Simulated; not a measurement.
**HfO2 with Nb replacing Hf — gradients and hyperfine constants around a point defect**

Defect: Nb replacing Hf, neutral cell, 24 atoms; a supercell of HfO2 (baddeleyite type, P2_1/c) built from a Materials Project structure (computed, not necessarily an observed phase), with the ions relaxed around the defect (PBE).

```yaml
crystal:
  lattice:
    - [-0.87617, 5.15064, 5.20295]
    - [4.21801, 0.00000, 5.20295]
    - [5.09418, 5.15064, 0.00000]
  atoms:
    - { symbol: Nb, position: [0.44145, 0.26460, 0.01011] }
    - { symbol: Hf, position: [0.94369, 0.76431, 0.51398] }
    - { symbol: Hf, position: [0.51215, 0.27816, 0.43963] }
    - { symbol: Hf, position: [0.01337, 0.77954, 0.94504] }
    - { symbol: Hf, position: [0.05657, 0.23603, 0.48541] }
    - { symbol: Hf, position: [0.55555, 0.73671, 0.98577] }
    - { symbol: Hf, position: [0.98514, 0.22343, 0.05542] }
    - { symbol: Hf, position: [0.48660, 0.72133, 0.55478] }
    - { symbol: O, position: [0.64208, 0.33816, 0.09799] }
    - { symbol: O, position: [0.13798, 0.84219, 0.60354] }
    - { symbol: O, position: [0.10332, 0.41537, 0.14009] }
    - { symbol: O, position: [0.60132, 0.91700, 0.63904] }
    - { symbol: O, position: [0.85963, 0.15916, 0.39650] }
    - { symbol: O, position: [0.36255, 0.65497, 0.89640] }
    - { symbol: O, position: [0.39728, 0.08290, 0.35925] }
    - { symbol: O, position: [0.89404, 0.58697, 0.86326] }
    - { symbol: O, position: [0.30480, 0.04125, 0.03729] }
    - { symbol: O, position: [0.80293, 0.53768, 0.53376] }
    - { symbol: O, position: [0.03917, 0.12327, 0.80284] }
    - { symbol: O, position: [0.53299, 0.62354, 0.30249] }
    - { symbol: O, position: [0.19547, 0.46166, 0.47004] }
    - { symbol: O, position: [0.69538, 0.96464, 0.97153] }
    - { symbol: O, position: [0.46547, 0.37380, 0.69890] }
    - { symbol: O, position: [0.97108, 0.87333, 0.19696] }
```

Atom numbers follow the list; atoms alike are taken as one site, whose name carries the number of the first.

The defect sits at fractional position (0.4414, 0.2646, 0.0101).

Level of theory: DFT, PBE, plane waves and PAW, scalar-relativistic, collinear spin, 420 eV cutoff, Γ-centred 3×3×3 k-points, Fermi–Dirac smearing 0.01 eV. Start moments as typed (μB): 1 on each Nb, none on the rest.

Conventions: |V_zz| ≥ |V_yy| ≥ |V_xx|, η = (V_xx − V_yy)/V_zz, C_Q = eQV_zz/h.

Moments used: Q(93Nb) = -320.0 mb; Q(17O) = -25.58 mb; Q(177Hf) = 3365 mb.

A_iso = (2μ₀/3) g_e μB g_N μN ρ_s(0)/(2S h), the Fermi-contact part, from the all-electron spin density at the nucleus; none is given for heavy atoms that carry spin.

The last gradient column comes from a run on the pure host: its own cell of 12 atoms at the same lattice, PBE, 6×5×5 k-points, ions relaxed with PBE. Small differences can come from the two k-meshes. Its pressure is 8 GPa.

(1) What gradients do the nuclei at and around the defect feel?

Answers

(1) The cell carries 1 unpaired electron (S = 1/2).

```csv
site,atoms alike,distance (Å),V_zz (10²¹ V/m²),η,C_Q (MHz),V_zz (η) in the pure host,m (μB),A_iso (MHz)
Nb,1,0.00,-15.86,0.93,123,Hf 12.30 (0.18),0.42,-288.1 (93Nb)
O23,1,2.00,-2.46,0.88,1.52,-1.33 (0.84),0.01,3.3 (17O)
O22,1,2.03,-2.35,0.97,1.45,-1.33 (0.84),0.01,2.7 (17O)
O17,1,2.07,-1.86,0.89,1.15,-1.33 (0.84),0.00,1.0 (17O)
O9,1,2.14,1.75,0.73,-1.08,1.09 (0.91),0.01,1.3 (17O)
O11,1,2.15,1.82,0.96,-1.12,1.09 (0.91),0.01,0.6 (17O)
O14,1,2.21,-1.19,0.36,0.737,1.09 (0.91),0.01,0.3 (17O)
O15,1,2.23,1.86,0.36,-1.15,1.09 (0.91),0.00,1.3 (17O)
Hf6,1,3.29,11.24,0.45,914,12.30 (0.18),0.00,11.1 (177Hf)
Hf7,1,3.37,12.10,0.32,985,12.30 (0.18),0.01,9.0 (177Hf)
Hf8,1,3.39,11.16,0.45,908,12.30 (0.18),0.01,25.2 (177Hf)
Hf4,1,3.40,11.36,0.14,924,12.30 (0.18),0.01,5.9 (177Hf)
Hf3,1,3.41,10.56,0.54,859,12.30 (0.18),0.01,2.3 (177Hf)
O13,1,4.23,1.04,0.97,-0.642,1.09 (0.91),0.00,-0.3 (17O)
Hf2,1,5.08,11.77,0.15,957,12.30 (0.18),0.00,0.5 (177Hf)
```

The nearest sites are listed, then the nearest (where missing) and the farthest of each element, and those where the tensor moves most or the moment is largest: 15 of 24 sites, with |V_zz| up to 12.62 on the others.

Against the pure host, among the host's own atoms, the gradient tensor moves most on Hf3 at 3.41 Å, by 5.70 along its most changed direction (V_zz from 12.30 to 10.56); on Hf2, the farthest listed (5.08 Å), it moves by 0.90. On O9, O11 and O14 the largest value lies along another axis than in the host, so the two V_zz can't be compared directly.

The impurity has 7 O at 2.00–2.23 Å.

The defect repeats with the cell of 24 atoms, so it feels its images. Hf6, O13 and Hf2 lie about as near to a second image as to the first, so V_zz and η there (zeros too) aren't those beside a lone defect. The gap on the mesh is only 0.23 eV, so the electronic state itself may be unsound. Without spin–orbit coupling the gradients at and beside Hf can be off by some per cent, at some sites by far more. The cell keeps the host's lattice, and with the defect in it the PBE pressure is 7 GPa. Where η is near 1 the sign of V_zz means little. Semilocal functionals spread defect spins too far and underestimate core polarisation. Measured constants also hold orbital terms, which on transition-metal ions can be as large as the contact part and opposite in sign.

Of two timed runs behind this (inputs of 12 to 24 atoms), the shorter took 3.2 min of wall time and the longer 6.9 min, on 1 to 4 threads of Arm Neoverse V2 or Intel Xeon Platinum 8259CL (Skylake/Cascade Lake). Launch command of the longer: `dft run input.yaml --threads 4 --pin off --max-ram 8192MiB --backend cpu --events-out ev --progress --plain --runs-dir out`. The machines were shared, and the program was a development build.
